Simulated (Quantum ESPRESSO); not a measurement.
# LiAg (P1) in Quantum ESPRESSO: real-space fields with PBEsol

Aim: the real-space fields of LiAg with PBEsol.

All numbers are computed with Quantum ESPRESSO 7.5; they aren't measurements. Logs are shortened: lines on timing, memory, paths and dates and some standing lists are left out, and cuts for length are marked.

### Step 1. The structure

The typed cell holds 4 atoms: a = 4.480 Å, b = 4.480 Å, c = 4.480 Å, α = 60.00°, β = 60.00°, γ = 60.00°.

### Step 2. Real-space fields, PBEsol

The input, pw.in:

```
&CONTROL
  calculation = 'scf'
  prefix = 'pwscf'
  outdir = './tmp'
  pseudo_dir = './pseudo'
  tprnfor = .true.
  tstress = .true.
  disk_io = 'low'
/
&SYSTEM
  ibrav = 0
  nat = 4
  ntyp = 2
  ecutwfc = 36
  ecutrho = 216
  nbnd = 21
  input_dft = 'pbesol'
  occupations = 'smearing'
  smearing = 'fd'
  degauss = 0.00367493
/
&ELECTRONS
  conv_thr = 8d-10
  electron_maxstep = 120
  mixing_beta = 0.5
/
ATOMIC_SPECIES
Li     6.9400 Li.GGA_PBE-JTH.UPF
Ag   107.8682 Ag.GGA_PBE-JTH.UPF
CELL_PARAMETERS angstrom
  -3.1680000000    0.0000000000   -3.1680000000
   0.0000000000   -3.1680000000   -3.1680000000
  -3.1680000000   -3.1680000000    0.0000000000
ATOMIC_POSITIONS crystal
Li     0.5029286000    0.4991905900    0.5024558700
Li     0.9948177900    0.9992339900    0.0008178200
Ag     0.2502406600    0.2479993000    0.2447837400
Ag     0.7520129600    0.7535761300    0.7519425600
K_POINTS automatic
7 7 7 0 0 0
```

The input, pp_density.in:

```
&INPUTPP
  prefix = 'pwscf'
  outdir = './tmp'
  filplot = 'density.dat'
  plot_num = 0
/
&PLOT
  nfile = 1
  filepp(1) = 'density.dat'
  iflag = 3
  output_format = 6
  fileout = 'density.cube'
/
```

The input, pp_potential.in:

```
&INPUTPP
  prefix = 'pwscf'
  outdir = './tmp'
  filplot = 'potential.dat'
  plot_num = 11
/
&PLOT
  nfile = 1
  filepp(1) = 'potential.dat'
  iflag = 3
  output_format = 6
  fileout = 'potential.cube'
/
```

The input, pp_potential_ks.in:

```
&INPUTPP
  prefix = 'pwscf'
  outdir = './tmp'
  filplot = 'potential_ks.dat'
  plot_num = 1
/
&PLOT
  nfile = 1
  filepp(1) = 'potential_ks.dat'
  iflag = 3
  output_format = 6
  fileout = 'potential_ks.cube'
/
```

Potentials or basis: JTH 2.0 PBE.

Launch:

```bash
OMP_NUM_THREADS=1 pw.x -in pw.in > pw.out
OMP_NUM_THREADS=1 pp.x -in pp_density.in > pp_density.out
OMP_NUM_THREADS=1 pp.x -in pp_potential.in > pp_potential.out
OMP_NUM_THREADS=1 pp.x -in pp_potential_ks.in > pp_potential_ks.out
```

pw.out:

```text
This program is part of the open-source Quantum ESPRESSO suite
     for quantum simulation of materials; please cite
         "P. Giannozzi et al., J. Phys.:Condens. Matter 21 395502 (2009);
         "P. Giannozzi et al., J. Phys.:Condens. Matter 29 465901 (2017);
         "P. Giannozzi et al., J. Chem. Phys. 152 154105 (2020);
     in publications or presentations arising from this work. More details at

     file Li.GGA_PBE-JTH.UPF: wavefunction(s)  1S 2S 0S 2P 0P renormalized
     file Ag.GGA_PBE-JTH.UPF: wavefunction(s)  5S 0S 5P 0P 4D 0D renormalized

     IMPORTANT: XC functional enforced from input :
     Exchange-correlation= PBESOL
                           (   1   4  10   8   0   0   0)
     Any further DFT definition will be discarded
     Please, verify this is what you really want

     G-vector sticks info
     --------------------
     sticks:   dense  smooth     PW     G-vecs:    dense   smooth      PW
     Sum        1069     703    211                23049    12387    2109

     Using Slab Decomposition

     bravais-lattice index     =            0
     lattice parameter (alat)  =       8.4664  a.u.
     unit-cell volume          =     429.1233 (a.u.)^3
     number of atoms/cell      =            4
     number of atomic types    =            2
     number of electrons       =        28.00
     number of Kohn-Sham states=           21
     kinetic-energy cutoff     =      36.0000  Ry
     charge density cutoff     =     216.0000  Ry
     scf convergence threshold =      8.0E-10
     mixing beta               =       0.5000
     number of iterations used =            8  plain     mixing
     Exchange-correlation= PBESOL
                           (   1   4  10   8   0   0   0)

     celldm(1)=   8.466405  celldm(2)=   0.000000  celldm(3)=   0.000000
     celldm(4)=   0.000000  celldm(5)=   0.000000  celldm(6)=   0.000000

     crystal axes: (cart. coord. in units of alat)
               a(1) = (  -0.707107   0.000000  -0.707107 )
               a(2) = (   0.000000  -0.707107  -0.707107 )
               a(3) = (  -0.707107  -0.707107   0.000000 )

     reciprocal axes: (cart. coord. in units 2 pi/alat)
               b(1) = ( -0.707107  0.707107 -0.707107 )
               b(2) = (  0.707107 -0.707107 -0.707107 )
               b(3) = ( -0.707107 -0.707107  0.707107 )

     PseudoPot. # 1 for Li read from file:
     Li.GGA_PBE-JTH.UPF
     Pseudo is Projector augmented-wave + core cor, Zval =  3.0
     Generated using ATOMPAW code
     Shape of augmentation charge: BESSEL
     Using radial grid of  865 points,  5 beta functions with:
                l(1) =   0
                l(2) =   0
                l(3) =   0
                l(4) =   1
                l(5) =   1
     Q(r) pseudized with 0 coefficients

     PseudoPot. # 2 for Ag read from file:
     Ag.GGA_PBE-JTH.UPF
     Pseudo is Projector augmented-wave + core cor, Zval = 11.0
     Generated using ATOMPAW code
     Shape of augmentation charge: BESSEL
     Using radial grid of 1085 points,  6 beta functions with:
                l(1) =   0
                l(2) =   0
                l(3) =   1
                l(4) =   1
                l(5) =   2
                l(6) =   2
     Q(r) pseudized with 0 coefficients

     atomic species   valence    mass     pseudopotential
     Li                3.00     6.94000     Li( 1.00)
     Ag               11.00   107.86820     Ag( 1.00)

     No symmetry found

   Cartesian axes

     site n.     atom                  positions (alat units)
         1        Li     tau(   1) = (  -0.7109142  -0.7082710  -0.7086053  )
         2        Li     tau(   2) = (  -0.7040207  -0.7071434  -1.4100075  )
         3        Ag     tau(   3) = (  -0.3500351  -0.3484502  -0.3523089  )
         4        Ag     tau(   4) = (  -1.0634571  -1.0645625  -1.0646123  )

     number of k points=   172  Fermi-Dirac smearing, width (Ry)=  0.0037

     Number of k-points >= 100: set verbosity='high' to print them.

     Dense  grid:    23049 G-vectors     FFT dimensions: (  40,  40,  40)

     Smooth grid:    12387 G-vectors     FFT dimensions: (  36,  36,  36)

     Check: negative core charge=   -0.000001

     Initial potential from superposition of free atoms

     starting charge      27.9898, renormalised to      28.0000
     Starting wfcs are   54 randomized atomic wfcs

     Self-consistent Calculation

     iteration #  1     ecut=    36.00 Ry     beta= 0.50
     Davidson diagonalization with overlap
     ethr =  1.00E-02,  avg # of iterations =  3.4

     total energy              =    -730.41265333 Ry
     estimated scf accuracy    <       0.41533542 Ry

     iteration #  2     ecut=    36.00 Ry     beta= 0.50
     Davidson diagonalization with overlap
     ethr =  1.48E-03,  avg # of iterations =  2.3

     total energy              =    -730.56059531 Ry
     estimated scf accuracy    <       0.11396871 Ry

     iteration #  3     ecut=    36.00 Ry     beta= 0.50
     Davidson diagonalization with overlap
     ethr =  4.07E-04,  avg # of iterations =  2.4

     total energy              =    -730.58282539 Ry
     estimated scf accuracy    <       0.00039019 Ry

     iteration #  4     ecut=    36.00 Ry     beta= 0.50
     Davidson diagonalization with overlap
     ethr =  1.39E-06,  avg # of iterations =  8.5

     total energy              =    -730.58387154 Ry
     estimated scf accuracy    <       0.00033206 Ry

     iteration #  5     ecut=    36.00 Ry     beta= 0.50
     Davidson diagonalization with overlap
     ethr =  1.19E-06,  avg # of iterations =  2.0

     total energy              =    -730.58418203 Ry
     estimated scf accuracy    <       0.00007677 Ry

     iteration #  6     ecut=    36.00 Ry     beta= 0.50
     Davidson diagonalization with overlap
     ethr =  2.74E-07,  avg # of iterations =  3.1

     total energy              =    -730.58424100 Ry
     estimated scf accuracy    <       0.00008171 Ry

     iteration #  7     ecut=    36.00 Ry     beta= 0.50
     Davidson diagonalization with overlap
     ethr =  2.74E-07,  avg # of iterations =  2.0

     total energy              =    -730.58424755 Ry
     estimated scf accuracy    <       0.00000969 Ry

     iteration #  8     ecut=    36.00 Ry     beta= 0.50
     Davidson diagonalization with overlap
     ethr =  3.46E-08,  avg # of iterations =  2.0

     total energy              =    -730.58424895 Ry
     estimated scf accuracy    <       0.00000023 Ry

     iteration #  9     ecut=    36.00 Ry     beta= 0.50
     Davidson diagonalization with overlap
     ethr =  8.19E-10,  avg # of iterations =  2.0

     total energy              =    -730.58424905 Ry
     estimated scf accuracy    <       0.00000002 Ry

     iteration # 10     ecut=    36.00 Ry     beta= 0.50
     Davidson diagonalization with overlap
     ethr =  8.83E-11,  avg # of iterations =  2.1

     End of self-consistent calculation

     Number of k-points >= 100: set verbosity='high' to print the bands.

     the Fermi energy is     7.9575 ev

!    total energy              =    -730.58424905 Ry
     total all-electron energy =      -730.584249 Ry
     estimated scf accuracy    <          5.0E-10 Ry
     smearing contrib. (-TS)   =      -0.00114571 Ry
     internal energy E=F+TS    =    -730.58310335 Ry

     The total energy is F=E-TS. E is the sum of the following terms:
     one-electron contribution =     -39.71172428 Ry
     hartree contribution      =      37.61729481 Ry
     xc contribution           =     -73.79749443 Ry
     ewald contribution        =    -140.88638279 Ry
     one-center paw contrib.   =    -513.80479665 Ry

     convergence has been achieved in  10 iterations

     Forces acting on atoms (cartesian axes, Ry/au):

     atom    1 type  1   force =     0.00225411    0.00076270    0.00042729
     atom    2 type  1   force =    -0.00180370    0.00004702   -0.00279488
     atom    3 type  2   force =    -0.00126781   -0.00196089    0.00033138
     atom    4 type  2   force =     0.00081740    0.00115117    0.00203622

     Total force =     0.005349     Total SCF correction =     0.000019

     Computing stress (Cartesian axis) and pressure

          total   stress  (Ry/bohr**3)                   (kbar)     P=      -25.48
  -0.00017328   0.00000043   0.00000049          -25.49        0.06        0.07
   0.00000043  -0.00017267   0.00000015            0.06      -25.40        0.02
   0.00000049   0.00000015  -0.00017368            0.07        0.02      -25.55

=------------------------------------------------------------------------------=
   JOB DONE.
=------------------------------------------------------------------------------=
```

It took 2.1 min on 1 thread of Intel Xeon Platinum 8259CL at 2.50GHz (Skylake/Cascade Lake), shared host; peak memory 0.21 GiB.

What came out:

```
Free energy            : -9940.1051 eV
Pressure               : -2.5 GPa
Largest force          : 0.086 eV/Å
Band gap on the k mesh : none (metal or under the smearing width)
```

Forces in eV/Å, atoms in the order of the input:
```
Li   0.058  0.020  0.011
Li  -0.046  0.001 -0.072
Ag  -0.033 -0.050  0.009
Ag   0.021  0.030  0.052
```

Levels at points of the mesh, in eV from the Fermi level:
```
           k point  band 10  band 11  band 12  band 13  band 14  band 15  band 16  band 17  band 18  band 19
(0.00, 0.00, 0.00)    -3.89    -3.89    -3.40    -3.40     4.34     4.35     4.35     6.26     6.26     6.26
```

Caveat: the potentials were made for another functional, which shifts forces and pressure; the cutoff is low for these files, which shifts pressure and relaxed volume.

### Step 3. The reference run

An earlier run on the cell as given: functional PBE; potentials or basis SSSP 1.3 efficiency PBE; cutoff 816 eV; density cutoff 5987 eV; k mesh 7 × 7 × 7; occupations fermi-dirac, width 0.05 eV; no spin polarisation.

- Pressure: 0.4 GPa
- Largest force: 0.086 eV/Å
- Band gap on the k mesh: none (metal or under the smearing width)
